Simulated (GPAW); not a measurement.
# HfN (Fm-3m) in GPAW: a series of runs, part 2 of 2

GPAW 26.7.0. The steps go on from the part before.

**4. Single point, PBE**

run.py reads:

```python
from ase.dft.bandgap import bandgap
from ase.io import read, write
from ase.units import GPa
from gpaw import GPAW, PW

atoms = read('HfN.cif')

calc = GPAW(mode=PW(600),
            xc='PBE',
            kpts={'size': (8, 8, 8), 'gamma': True},
            occupations={'name': 'fermi-dirac', 'width': 0.05},
            nbands=19,
            maxiter=120,
            txt='gpaw.txt')
atoms.calc = calc
energy = atoms.get_potential_energy()
forces = atoms.get_forces()
stress = atoms.get_stress()
calc.write('gs.gpw')
write('result.traj', atoms)
print(f'Energy: {energy:.6f} eV')
print('Forces (eV/A):')
print(forces.round(4))
print('Stress (GPa):', (stress / GPa).round(3))
print('Fermi level:', round(calc.get_fermi_level(), 4), 'eV')
print(f'Gap: {bandgap(calc)[0]:.4f} eV, direct: {bandgap(calc, direct=True)[0]:.4f} eV')
```

HfN.cif reads:

```cif
data_HfN
_cell_length_a 3.19046580
_cell_length_b 3.19046580
_cell_length_c 3.19046580
_cell_angle_alpha 60.00000000
_cell_angle_beta 60.00000000
_cell_angle_gamma 60.00000000
_space_group_name_H-M_alt 'P1'
_space_group_name_Hall 'P 1'
_space_group_IT_number 1
loop_
_space_group_symop_operation_xyz
'x,y,z'
loop_
_atom_site_label
_atom_site_type_symbol
_atom_site_symmetry_multiplicity
_atom_site_Wyckoff_symbol
_atom_site_fract_x
_atom_site_fract_y
_atom_site_fract_z
_atom_site_occupancy
Hf1 Hf 1 a 0.0000000000 0.0000000000 0.0000000000 1
N1 N 1 a 0.5000000000 0.5000000000 0.5000000000 1
```

Potentials or basis: GPAW PAW data sets (gpaw-data 1.2.1), pw.

Command:

```console
$ OMP_NUM_THREADS=1 python run.py
```

gpaw.txt:

```text
__  _  _
 | _ |_)|_||  |
 |__||  | ||/\| - 26.7.0

Input parameters:
  mode=PW(ecut=600.0),
  kpts=MonkhorstPack(size=(8, 8, 8), gamma=True),
  maxiter=120,
  nbands=19,
  occupations=Occupations(name='fermi-dirac', width=0.05),
  xc=XC(name='PBE')

Diagonalizing LCAO Hamiltonian
Converting LCAO to pw mode

                 N

       Hf

Atoms  # Å, Bohr magnetons
|   | symbol |        x |        y |        z |    initial magnetic moments |
|---|--------|----------|----------|----------|-----------------------------|
| 0 |     Hf | 0.000000 | 0.000000 | 0.000000 | ( 0.0000,  0.0000,  0.0000) |
| 1 |      N | 3.190466 | 1.842016 | 1.302502 | ( 0.0000,  0.0000,  0.0000) |

Unit cell  # Å
| periodic |        x |        y |        z |  lengths |    angles |
|----------|----------|----------|----------|----------|-----------|
|      yes | 3.190466 | 0.000000 | 0.000000 | 3.190466 | 60.000000 |
|      yes | 1.595233 | 2.763024 | 0.000000 | 3.190466 | 60.000000 |
|      yes | 1.595233 | 0.921008 | 2.605004 | 3.190466 | 60.000000 |

Number of symmetries: 48
Symmetry operations  # r_c * U_cc + t_c -> r_c
|    | kind |            matrix            |
|----|------|------------------------------|
|  0 |  σ   |  1, 0, 0,  1, 0,-1,  1,-1, 0 |
|  1 |  C2  |  1, 0, 0,  1,-1, 0,  1, 0,-1 |
|  2 |  E   |  1, 0, 0,  0, 1, 0,  0, 0, 1 |
|  3 |  σ   |  1, 0, 0,  0, 0, 1,  0, 1, 0 |
|  4 |  C4  |  1, 0,-1,  1, 0, 0,  1,-1, 0 |
|  5 |  S6  |  1, 0,-1,  1,-1, 0,  1, 0, 0 |
|  6 |  σ   |  1, 0,-1,  0, 1,-1,  0, 0,-1 |
|  7 |  C3  |  1, 0,-1,  0, 0,-1,  0, 1,-1 |
|  8 |  S6  |  1,-1, 0,  1, 0, 0,  1, 0,-1 |
|  9 |  C4  |  1,-1, 0,  1, 0,-1,  1, 0, 0 |
| 10 |  C3  |  1,-1, 0,  0,-1, 1,  0,-1, 0 |
| 11 |  σ   |  1,-1, 0,  0,-1, 0,  0,-1, 1 |
| 12 |  σ   |  0, 1, 0,  1, 0, 0,  0, 0, 1 |
| 13 |  C4  |  0, 1, 0,  0, 1,-1, -1, 1, 0 |
| 14 |  C3  |  0, 1, 0,  0, 0, 1,  1, 0, 0 |
| 15 |  S6  |  0, 1, 0, -1, 1, 0,  0, 1,-1 |
| 16 |  C2  |  0, 1,-1,  1, 0,-1,  0, 0,-1 |
| 17 |  σ   |  0, 1,-1,  0, 1, 0, -1, 1, 0 |
| 18 |  S4  |  0, 1,-1,  0, 0,-1,  1, 0,-1 |
| 19 |  C4  |  0, 1,-1, -1, 1, 0,  0, 1, 0 |
| 20 |  C3  |  0, 0, 1,  1, 0, 0,  0, 1, 0 |
| 21 |  σ   |  0, 0, 1,  0, 1, 0,  1, 0, 0 |
| 22 |  S6  |  0, 0, 1,  0,-1, 1, -1, 0, 1 |
| 23 |  C4  |  0, 0, 1, -1, 0, 1,  0,-1, 1 |
| 24 |  S4  |  0, 0,-1,  1, 0,-1,  0, 1,-1 |
| 25 |  C3  |  0, 0,-1,  0, 1,-1,  1, 0,-1 |
| 26 |  C2  |  0, 0,-1,  0,-1, 0, -1, 0, 0 |
| 27 |  S6  |  0, 0,-1, -1, 0, 0,  0,-1, 0 |
| 28 |  S4  |  0,-1, 1,  1,-1, 0,  0,-1, 0 |
| 29 |  C4  |  0,-1, 1,  0, 0, 1, -1, 0, 1 |
| 30 |  C2  |  0,-1, 1,  0,-1, 0,  1,-1, 0 |
| 31 |  σ   |  0,-1, 1, -1, 0, 1,  0, 0, 1 |
| 32 |  C3  |  0,-1, 0,  1,-1, 0,  0,-1, 1 |
| 33 |  S6  |  0,-1, 0,  0, 0,-1, -1, 0, 0 |
| 34 |  S4  |  0,-1, 0,  0,-1, 1,  1,-1, 0 |
| 35 |  C2  |  0,-1, 0, -1, 0, 0,  0, 0,-1 |
| 36 |  C2  | -1, 1, 0,  0, 1, 0,  0, 1,-1 |
| 37 |  S6  | -1, 1, 0,  0, 1,-1,  0, 1, 0 |
| 38 |  S4  | -1, 1, 0, -1, 0, 1, -1, 0, 0 |
| 39 |  C3  | -1, 1, 0, -1, 0, 0, -1, 0, 1 |
| 40 |  S6  | -1, 0, 1,  0, 0, 1,  0,-1, 1 |
| 41 |  C2  | -1, 0, 1,  0,-1, 1,  0, 0, 1 |
| 42 |  C3  | -1, 0, 1, -1, 1, 0, -1, 0, 0 |
| 43 |  S4  | -1, 0, 1, -1, 0, 0, -1, 1, 0 |
| 44 |  C2  | -1, 0, 0,  0, 0,-1,  0,-1, 0 |
| 45 |  i   | -1, 0, 0,  0,-1, 0,  0, 0,-1 |
| 46 |  σ   | -1, 0, 0, -1, 1, 0, -1, 0, 1 |
| 47 |  C2  | -1, 0, 0, -1, 0, 1, -1, 1, 0 |

BZ-sampling:
  Number of BZ points: 512
  Number of IBZ points: 29

  Monkhorst-Pack size: [8, 8, 8]
  Monkhorst-Pack shift: [0.0625, 0.0625, 0.0625]

K-points  # in reciprocal-cell coordinates
|     |                                coordinates |     weight |
|-----|--------------------------------------------|------------|
|   0 | (  0.00000000,   0.00000000,   0.00000000) | 0.00195312 |
|   1 | (  0.12500000,   0.12500000,   0.00000000) | 0.01171875 |
|   2 | (  0.12500000,   0.12500000,   0.12500000) | 0.01562500 |
|   3 | (  0.25000000,   0.12500000,   0.12500000) | 0.02343750 |
|   4 | (  0.25000000,   0.25000000,   0.00000000) | 0.01171875 |
|   5 | (  0.25000000,   0.25000000,   0.12500000) | 0.04687500 |
|   6 | (  0.25000000,   0.25000000,   0.25000000) | 0.01562500 |
|   7 | (  0.37500000,   0.25000000,  -0.37500000) | 0.04687500 |
|   8 | (  0.37500000,   0.25000000,   0.12500000) | 0.04687500 |
|   9 | (  0.37500000,   0.25000000,   0.25000000) | 0.04687500 |
| ... |                                            |            |
|  28 | (  0.50000000,   0.50000000,   0.50000000) | 0.00781250 |

Plane wave coefficients: 778
Cutoff: 600.0 eV

Spin-components: 1 (collinear spins)
Bands:           19
Projectors:      11
Spin-degeneracy: 2
Datatype:        complex128

Parallelization:
  kpt:    1
  domain: 1
  band:   1

Density:
  Valence electrons: 17.0
  Components: 1
  Grid points: [20 20 20]
  Charge: 0.0  # |e|

Potential:
  Grid points: [20 20 20]

species:
  Hf:
    name:    Hafnium
    Z:       72.0
    valence: 12
    core:    60
    charge:  0.0  # [|e|]
    compensation charges:
      type: gauss
      rc: 0.41  # [Å]
      lmax: 2
    cutoffs:
      filter: 2.36  # [Å]
      core: 4.02  # [Å]
    projectors
    | kind |    occ | energy [eV] | rcut [Å] |
    |------|--------|-------------|----------|
    |   5s |  2.000 |     -66.831 |    1.397 |
    |   6s |  2.000 |      -5.097 |    1.397 |
    |   5p |  6.000 |     -35.599 |    1.307 |
    |   6p |  0.000 |      -1.401 |    1.307 |
    |   5d |  2.000 |      -2.699 |    1.334 |
    |    d |        |      24.513 |    1.334 |

    Using partial waves for Hf as LCAO basis

  N:
    name:    Nitrogen
    Z:       7.0
    valence: 5
    core:    2
    charge:  0.0  # [|e|]
    compensation charges:
      type: gauss
      rc: 0.18  # [Å]
      lmax: 2
    cutoffs:
      filter: 1.11  # [Å]
      core: 0.96  # [Å]
    projectors
    | kind |    occ | energy [eV] | rcut [Å] |
    |------|--------|-------------|----------|
    |   2s |  2.000 |     -18.583 |    0.603 |
    |   2p |  3.000 |      -7.089 |    0.529 |
    |    s |        |       8.629 |    0.603 |
    |    p |        |      20.123 |    0.529 |
    |    d |        |       0.000 |    0.577 |

    Using partial waves for N as LCAO basis

Reference energy: -411367.836780  # eV

eigensolver:
  PPCG
  Converge bands: occupied
  niter=2

density mixing:
  MSR1-Mixer
  Pratt-step length: 0.05
  Maximum mixing coefficient: 0.75
  Old densities: 10
  SVD Regularization: 0.005
  Good broyden scale: 1.0
  Trust region scale: 1.0
  Backstep threshold: 4.0
  History deletion threshold: 6.0
  Fourier metric: weight=20.0, sigma=0.015

occupation numbers:
  Fermi-Dirac:
    width: 0.0500  # eV

poisson solver:
  ecut: 4800.0  # eV

xc functional:
  name: PBE with 2 nearest neighbor stencil

convergence criteria:
- Maximum [total energy] change in last 3 cyles: 0.0005 eV / valence electron
- Maximum integral of absolute [dens]ity change: 0.0001 electrons / valence electron
- Maximum integral of absolute [eigenst]ate change: 4e-08 eV^2 / valence electron
maximum number of iterations: 120

SCF iterations
|iter     | |      energy | eigst |  dens |
|---------|-|-------------|-------|-------|
|iter:   1| |  -20.885257 | -0.04 |       |
|iter:   2| |  -20.352365 | -2.44 | -0.90 |
|iter:   3| |  -19.109018 | -1.51 | -0.97 |
|iter:   4| |  -19.115128 | -3.16 | -1.62 |
|iter:   5| |  -19.122831 | -3.32 | -1.84 |
|iter:   6| |  -19.122745c| -5.23 | -2.93 |
|iter:   7| |  -19.122755c| -6.50 | -3.51 |
|iter:   8| |  -19.122757c| -7.29 | -4.03c|
|iter:   9| |  -19.122756c| -8.83c| -5.20c|

Converged in 9 steps
Energy contributions relative to reference atoms: (reference = -411367.836780)

Energy contributions:
  Kinetic:          22.867808
  Coulomb:         -22.521045
  Zero:             -0.341053
  External:          0.000000
  Xc:              -19.125008
  Entropy:          -0.006919
  Spinorbit:         0.000000
  ----------------------------
  Free energy:     -19.126216
  Extrapolated:    -19.122756

dipole moment: (-23.088845, -13.330351, -9.425981)  # |e|*Ang

Fermi level: 13.976
Eigenvalues  # (at kpt = [0.000, 0.000, 0.000])
| band index |      eig [eV] | occ [0-2] |
|------------|---------------|-----------|
|          0 |       -48.620 |     2.000 |
|        ... |               |           |
|          3 |       -17.214 |     2.000 |
|          4 |        -3.556 |     2.000 |
|          5 |        10.983 |     2.000 |
|          6 |        10.983 |     2.000 |
|          7 |        10.983 |     2.000 |
|          8 |        13.615 |     1.999 |
[... 8 lines left out ...]
|         17 |        38.521 |     0.000 |
|         18 |        40.387 |     0.000 |

No gap
No difference between direct/indirect transitions

Forces  # eV/Ang
|        x |        y |        z |
|----------|----------|----------|
| -0.00000 |  0.00000 | -0.00000 |  # Hf   0
| -0.00000 | -0.00000 | -0.00000 |  # N    1

Stress tensor  # eV/Ang^3
|         x |         y |         z |
|-----------|-----------|-----------|
| -0.008644 |  0.000000 | -0.000000 |
| -0.000000 | -0.008644 | -0.000000 |
| -0.000000 | -0.000000 | -0.008644 |

# Writing to gs.gpw (mode='')
```

Hardware: 1 thread of AMD EPYC 7R43 (Zen 3), shared host.

Results:

```
Free energy            : -19.1262 eV
Pressure               : 1.4 GPa
Band gap on the k mesh : none (metal or under the smearing width)
```

Caveat: the cutoff is short for stress and forces, so pressures can be off by a GPa or more.

**5. Summary**

```csv
level,potentials or basis,U,cutoff (eV),gap on the mesh (eV),pressure (GPa)
LDA,"the program's PAW data sets (release 1.2.1) made for this functional, pw",-,650,none,-11.9
LDA+U,"the program's PAW data sets (release 1.2.1) made for this functional, pw",Hf d U = 3 eV,650,none,-0.4
PBE,"GPAW PAW data sets (gpaw-data 1.2.1), pw",-,600,none,1.4
```

Alike in all rows: task single point; no spin polarisation; cell as given; k mesh 8 × 8 × 8; smearing fermi-dirac 0.05 eV.

Caveats: the cutoff is short for stress and forces, so pressures can be off by a GPa or more; U without spin polarisation on a metal has little footing (some runs).

Total energies depend on the potentials used, so only differences within one code and one set of settings carry meaning.
